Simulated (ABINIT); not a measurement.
# VRu (Pm-3m) in ABINIT: notebook

One crystal, VRu, is run at these levels: PBEsol; tasks: relaxation of cell and atoms, single point.

All numbers are computed with ABINIT 10.8.3 (patched build); they aren't measurements. Logs are shortened: lines on timing, memory, paths and dates and some standing lists are left out, and cuts for length are marked. The log counts tension as positive stress, the text compression.

**1. The structure**

The structure is cubic, space group Pm-3m (No. 221). Conventional cell: a = 2.990 Å, b = 2.990 Å, c = 2.990 Å, α = 90.00°, β = 90.00°, γ = 90.00°. Around Ru (site symmetry m-3m) lie 8 V at 2.59 Å. Around V (site symmetry m-3m) lie 8 Ru at 2.59 Å.

**2. Relaxation of cell and atoms, PBEsol, collinear spin, ferromagnetic start**

run.abi

```
pp_dirpath "./"
pseudos "Ru.upf, V.upf"

acell 3*1.0 Angstrom
rprim
     2.9900000000     0.0000000000     0.0000000000
     0.0000000000     2.9900000000     0.0000000000
     0.0000000000     0.0000000000     2.9900000000
ntypat 2
znucl 44 23
natom 2
typat 1 2
chkprim 0
chksymtnons 0
tolsym 1.0e-6
xred
            0.0            0.0            0.0
            1/2            1/2            1/2

ecut 1142.878222 eV
ecutsm 0.5

kptopt 1
ngkpt 7 7 7
nshiftk 1
shiftk 0.0 0.0 0.0

ixc -116133

nband 20
occopt 3
tsmear 0.05 eV

nsppol 2
spinat
     0.0000000000     0.0000000000     1.0000000000
     0.0000000000     0.0000000000     2.0000000000

nstep 80
tolvrs 1.0e-12

iomode 3
prteig 0
prtebands 0
prtwf 0
prtden 0

ionmov 2
optcell 2
ntime 50
tolmxf 2.0e-5
dilatmx 1.08
```

Potentials or basis: PseudoDojo NC SR PBEsol v0.4.1 standard.

Command:

```sh
> mpirun --bind-to none -np 4 abinit run.abi > log 2>&1
```

run.abo:

```text
.Version 10.8.3 of ABINIT
 Symmetries : space group Pm -3 m (#221); Bravais cP (primitive cubic)
================================================================================
 Values of the parameters that define the memory need of the present run
     intxc =       0    ionmov =       2      iscf =       7    lmnmax =       6
     lnmax =       6     mgfft =      36  mpssoang =       3    mqgrid =    3001
     natom =       2  nloc_mem =       1    nspden =       2   nspinor =       1
    nsppol =       2      nsym =      48    n1xccc =    2501    ntypat =       2
    occopt =       3   xclevel =       2
       mpw =        2971          nfft =       46656          nkpt =          20
================================================================================
================================================================================

--------------------------------------------------------------------------------
------------- Echo of variables that govern the present computation ------------
--------------------------------------------------------------------------------
 -outvars: echo values of preprocessed input variables --------
            acell      1.8897261259E+00  1.8897261259E+00  1.8897261259E+00 Bohr
              amu      1.01070000E+02  5.09415000E+01
          chkprim           0
      chksymtnons           0
          dilatmx      1.08000000E+00
             ecut      4.20000000E+01 Hartree
           ecutsm      5.00000000E-01 Hartree
           ionmov           2
              ixc     -116133
         kptrlatt        7    0    0      0    7    0      0    0    7
          kptrlen      3.95519678E+01
            natom           2
            nband          20
            ngfft          36      36      36
             nkpt          20
           nspden           2
           nsppol           2
            nstep          80
             nsym          48
            ntime          50
           ntypat           2
           occopt           3
          optcell           2
           prtden           0
        prtebands           0
           prteig           0
            prtwf           0
            rprim      2.9900000000E+00  0.0000000000E+00  0.0000000000E+00
                       0.0000000000E+00  2.9900000000E+00  0.0000000000E+00
                       0.0000000000E+00  0.0000000000E+00  2.9900000000E+00
          spgroup         221
           spinat      0.0000000000E+00  0.0000000000E+00  1.0000000000E+00
                       0.0000000000E+00  0.0000000000E+00  2.0000000000E+00
           tolmxf      2.00000000E-05
           tolsym      1.00000000E-06
           tolvrs      1.00000000E-12
           tsmear      1.83746611E-03 Hartree
            typat      1  2
           xangst      0.0000000000E+00  0.0000000000E+00  0.0000000000E+00
                       1.4950000000E+00  1.4950000000E+00  1.4950000000E+00
            xcart      0.0000000000E+00  0.0000000000E+00  0.0000000000E+00
                       2.8251405582E+00  2.8251405582E+00  2.8251405582E+00
             xred      0.0000000000E+00  0.0000000000E+00  0.0000000000E+00
                       5.0000000000E-01  5.0000000000E-01  5.0000000000E-01
            znucl       44.00000   23.00000

================================================================================

 chkinp: Checking input parameters for consistency.

================================================================================
== DATASET  1 ==================================================================

--- !DatasetInfo
iteration_state: {dtset: 1, }
dimensions: {natom: 2, nkpt: 20, mband: 20, nsppol: 2, nspinor: 1, nspden: 2, mpw: 2971, }
cutoff_energies: {ecut:  42.0, pawecutdg:  -1.0, }
electrons: {nelect:   2.90000000E+01, charge:   0.00000000E+00, occopt:   3.00000000E+00, tsmear:   1.83746611E-03, }
meta: {optdriver: 0, ionmov: 2, optcell: 2, iscf: 7, paral_kgb: 0, }
...

 Real(R)+Recip(G) space primitive vectors, cartesian coordinates (Bohr,Bohr^-1):
 R(1)=  5.6502811  0.0000000  0.0000000  G(1)=  0.1769823  0.0000000  0.0000000
 R(2)=  0.0000000  5.6502811  0.0000000  G(2)=  0.0000000  0.1769823  0.0000000
 R(3)=  0.0000000  0.0000000  5.6502811  G(3)=  0.0000000  0.0000000  0.1769823
 Unit cell volume ucvol=  1.8038905E+02 bohr^3
 Angles (23,13,12)=  9.00000000E+01  9.00000000E+01  9.00000000E+01 degrees

 getcut: wavevector=  0.0000  0.0000  0.0000  ngfft=  36  36  36
         ecut(hartree)=     48.989   => boxcut(ratio)=   2.02218

--- Pseudopotential description ------------------------------------------------
- pspini: atom type   1  psp file is ./Ru.upf
  44.00000  16.00000  180301                  znucl, zion, pspdat
12 -116133 2 -1 1584                          pspcod,pspxc,lmax,lloc,mmax
     nproj     2     2     2

- pspini: atom type   2  psp file is ./V.upf
  23.00000  13.00000  180301                  znucl, zion, pspdat
12 -116133 2 -1 1536                          pspcod,pspxc,lmax,lloc,mmax
     nproj     2     2     2

   9.90107633E+02                                ecore*ucvol(ha*bohr**3)
--------------------------------------------------------------------------------

================================================================================

=== [ionmov= 2] Broyden-Fletcher-Goldfarb-Shanno method (forces)
================================================================================

--- Iteration: ( 1/50) Internal Cycle: (1/1)
--------------------------------------------------------------------------------

---SELF-CONSISTENT-FIELD CONVERGENCE--------------------------------------------

--- !BeginCycle
iteration_state: {dtset: 1, itime: 1, icycle: 1, }
solver: {iscf: 7, nstep: 80, nline: 4, wfoptalg: 0, }
tolerances: {tolvrs: 1.00E-12, }
...
[... 396 lines left out ...]
  5.61486073464250E+00  0.00000000000000E+00  0.00000000000000E+00
  0.00000000000000E+00  5.61486073464250E+00  0.00000000000000E+00
  0.00000000000000E+00  0.00000000000000E+00  5.61486073464250E+00
 Unitary Cell Volume (ucvol) [Bohr^3]=  1.77017811333125E+02
 Angles (23,13,12)= [degrees]
  9.00000000000000E+01  9.00000000000000E+01  9.00000000000000E+01
 Lengths [Bohr]
  5.61486073464250E+00  5.61486073464250E+00  5.61486073464250E+00
 Stress tensor in cartesian coordinates (strten) [Ha/bohr^3]
  4.26222840355095E-09  0.00000000000000E+00  0.00000000000000E+00
  0.00000000000000E+00  4.26222838273427E-09  0.00000000000000E+00
  0.00000000000000E+00  0.00000000000000E+00  4.26222836885648E-09
 Total energy (etotal) [Ha]= -1.74764695936380E+02

 Difference of energy with previous step (new-old):
           Absolute (Ha)=-5.70699E-09
           Relative     =-3.26553E-11

 At Broyd/MD step   4, gradients are converged :
  max grad (force/stress) = 4.2622E-07 < tolmxf= 2.0000E-05 ha/bohr (free atoms)

================================================================================

 ----iterations are completed or convergence reached----

 Mean square residual over all n,k,spin=   73.680E-17; max=  23.045E-14
 reduced coordinates (array xred) for    2 atoms
       0.000000000000      0.000000000000      0.000000000000
       0.500000000000      0.500000000000      0.500000000000
 rms dE/dt=  0.0000E+00; max dE/dt=  0.0000E+00; dE/dt below (all hartree)
    1       0.000000000000      0.000000000000      0.000000000000
    2       0.000000000000      0.000000000000      0.000000000000

 cartesian coordinates (angstrom) at end:
    1      0.00000000000000     0.00000000000000     0.00000000000000
    2      1.48562817057558     1.48562817057558     1.48562817057558

 cartesian forces (hartree/bohr) at end:
    1     -0.00000000000000    -0.00000000000000    -0.00000000000000
    2     -0.00000000000000    -0.00000000000000    -0.00000000000000
 frms,max,avg= 0.0000000E+00 0.0000000E+00   0.000E+00  0.000E+00  0.000E+00 h/b

 cartesian forces (eV/Angstrom) at end:
    1     -0.00000000000000    -0.00000000000000    -0.00000000000000
    2     -0.00000000000000    -0.00000000000000    -0.00000000000000
 frms,max,avg= 0.0000000E+00 0.0000000E+00   0.000E+00  0.000E+00  0.000E+00 e/A
 length scales=  5.614860734642  5.614860734642  5.614860734642 bohr
              =  2.971256341151  2.971256341151  2.971256341151 angstroms
 Fermi (or HOMO) energy (hartree) =   0.59683   Average Vxc (hartree)=  -0.51984
 Magnetization (Bohr magneton)=  7.53186633E-08
 Total spin up =  1.45000000E+01   Total spin down =  1.45000000E+01
 Eigenvalues (hartree) for nkpt=  20  k points, SPIN UP:
 kpt#   1, nband= 20, wtk=  0.00292, kpt=  0.0000  0.0000  0.0000 (reduced coord)
  -2.09383   -1.77752   -0.98975   -0.98975   -0.98975   -0.81615   -0.81615   -0.81615
   0.29690    0.37961    0.37961    0.51752    0.51752    0.51752    0.62139    0.62139
   0.68298    0.68298    0.68298    0.94311
      occupation numbers for kpt#   1
   1.00000    1.00000    1.00000    1.00000    1.00000    1.00000    1.00000    1.00000
   1.00000    1.00000    1.00000    1.00000    1.00000    1.00000    0.00000    0.00000
   0.00000    0.00000    0.00000    0.00000
 prteigrs : prtvol=0 or 1, do not print more k-points.

 Eigenvalues (hartree) for nkpt=  20  k points, SPIN DOWN:
 kpt#   1, nband= 20, wtk=  0.00292, kpt=  0.0000  0.0000  0.0000 (reduced coord)
  -2.09383   -1.77752   -0.98975   -0.98975   -0.98975   -0.81615   -0.81615   -0.81615
   0.29690    0.37961    0.37961    0.51752    0.51752    0.51752    0.62139    0.62139
   0.68298    0.68298    0.68298    0.94311
      occupation numbers for kpt#   1
   1.00000    1.00000    1.00000    1.00000    1.00000    1.00000    1.00000    1.00000
   1.00000    1.00000    1.00000    1.00000    1.00000    1.00000    0.00000    0.00000
   0.00000    0.00000    0.00000    0.00000
 prteigrs : prtvol=0 or 1, do not print more k-points.

--- !EnergyTerms
iteration_state     : {dtset: 1, itime: 4, icycle: 1, }
comment             : Components of total free energy in Hartree
kinetic             :  6.28570790275773E+01
hartree             :  2.80060572848415E+01
xc                  : -2.83305744574042E+01
Ewald energy        : -1.37087709300854E+02
psp_core            :  5.59326559130041E+00
local_psp           : -1.14032185077879E+02
non_local_psp       :  8.23007121547358E+00
internal            : -1.74763995716944E+02
'-kT*entropy'       : -7.00219436138336E-04
total_energy        : -1.74764695936380E+02
total_energy_eV     : -4.75558964328627E+03
band_energy         : -1.24677574878409E+01
...

 Cartesian components of stress tensor (hartree/bohr^3)
  sigma(1 1)=  4.26222840E-09  sigma(3 2)=  0.00000000E+00
  sigma(2 2)=  4.26222838E-09  sigma(3 1)=  0.00000000E+00
  sigma(3 3)=  4.26222837E-09  sigma(2 1)=  0.00000000E+00

-Cartesian components of stress tensor (GPa)         [Pressure= -1.2540E-04 GPa]
- sigma(1 1)=  1.25399089E-04  sigma(3 2)=  0.00000000E+00
- sigma(2 2)=  1.25399088E-04  sigma(3 1)=  0.00000000E+00
- sigma(3 3)=  1.25399088E-04  sigma(2 1)=  0.00000000E+00

== END DATASET(S) ==============================================================
================================================================================

 -outvars: echo values of variables after computation  --------
            acell      5.6148607346E+00  5.6148607346E+00  5.6148607346E+00 Bohr
           etotal     -1.7476469594E+02
            fcart     -0.0000000000E+00 -0.0000000000E+00 -0.0000000000E+00
                      -0.0000000000E+00 -0.0000000000E+00 -0.0000000000E+00
           strten      4.2622284036E-09  4.2622283827E-09  4.2622283689E-09
                       0.0000000000E+00  0.0000000000E+00  0.0000000000E+00
           xangst      0.0000000000E+00  0.0000000000E+00  0.0000000000E+00
                       1.4856281706E+00  1.4856281706E+00  1.4856281706E+00
             xred      0.0000000000E+00  0.0000000000E+00  0.0000000000E+00
                       5.0000000000E-01  5.0000000000E-01  5.0000000000E-01
 Calculation completed.
```

It took 2.8 min on 4 MPI ranks of Arm Neoverse N1, shared host; peak memory 0.36 GiB.

Results:

* Free energy: -4755.5896 eV
* Relaxed volume: 13.12 Å³/atom
* Relaxed cell: a = 2.971 Å, b = 2.971 Å, c = 2.971 Å, α = 90.00°, β = 90.00°, γ = 90.00°
* Space group after relaxing (to 0.05 Å): Pm-3m (No. 221)
* Energy gained by relaxing: 4.0 meV/atom
* Ionic steps: 4
* Pressure after relaxing: 0.0 GPa
* Band gap on the k mesh: none (metal or under the smearing width)
* Net moment: 0.00 μB per cell

The path:
```tsv
step	energy change (eV)	largest force (eV/Å)	pressure (GPa)	volume (Å³)
1	0.0000	0.0000	-5.00	26.73
2	-0.0076	0.0000	-0.97	26.32
3	-0.0079	0.0000	0.02	26.23
4	-0.0079	0.0000	0.00	26.23
```

Final structure:
```yaml
crystal:
  lattice:
    - [2.97126, 0.00000, 0.00000]
    - [0.00000, 2.97126, 0.00000]
    - [0.00000, 0.00000, 2.97126]
  atoms:
    - { symbol: Ru, position: [0.00000, 0.00000, 0.00000] }
    - { symbol: V, position: [0.50000, 0.50000, 0.50000] }
```

Caveat: small starting moments can end in a higher magnetic state in this program.

**3. Single point, PBEsol, collinear spin, ferromagnetic start (cell relaxed)**

run.abi

```
# Pseudopotentials
pp_dirpath "./"
pseudos "Ru.upf, V.upf"

# Structure
acell 5.6148607287 5.6148607287 5.6148607287
rprim
     1.0000000000     0.0000000000     0.0000000000
     0.0000000000     1.0000000000     0.0000000000
     0.0000000000     0.0000000000     1.0000000000
ntypat 2
znucl 44 23
natom 2
typat 1 2
xred
     0.0000000000     0.0000000000     0.0000000000
     0.5000000000     0.5000000000     0.5000000000
chkprim 0
chksymtnons 0
tolsym 1.0e-6

# Plane-wave basis
ecut 42.0

# k points
kptopt 1
ngkpt 7 7 7
nshiftk 1
shiftk 0.0 0.0 0.0

# Exchange and correlation
ixc -116133

# Bands and occupations
nband 20
occopt 3
tsmear 0.05 eV

# Spin
nsppol 2
spinat
     0.0000000000     0.0000000000     1.0000000000
     0.0000000000     0.0000000000     2.0000000000

# SCF cycle
nstep 100
tolvrs 1.0e-10

# Output
iomode 3
prtwf 0
prtden 0
prteig 0
prtebands 0
enunit 1
```

Potentials or basis: PseudoDojo NC SR PBEsol v0.4.1 standard.

Command:

```sh
> mpirun --bind-to none -np 4 abinit run.abi > log 2>&1
```

Wall time 1.7 min (4 MPI ranks of Arm Neoverse N1, shared host); peak memory 0.32 GiB.

The run converged. Its results:

* Free energy: -4755.5897 eV
* Pressure: 0.0 GPa
* Band gap on the k mesh: none (metal or under the smearing width)
* Net moment: 0.00 μB per cell
* Valence electrons inside the program's atomic spheres: Ru 12.91; V 10.67

Levels at points of the mesh, in eV from the Fermi level:
Spin up:
| k point | band 12 | band 13 | band 14 | band 15 | band 16 | band 17 |
| --- | --- | --- | --- | --- | --- | --- |
| (0.00, 0.00, 0.00) | -2.16 | -2.16 | -2.16 | 0.67 | 0.67 | 2.34 |
Spin down:
```
           k point  band 12  band 13  band 14  band 15  band 16  band 17
(0.00, 0.00, 0.00)    -2.16    -2.16    -2.16     0.67     0.67     2.34
```

Caveat: small starting moments can end in a higher magnetic state in this program.
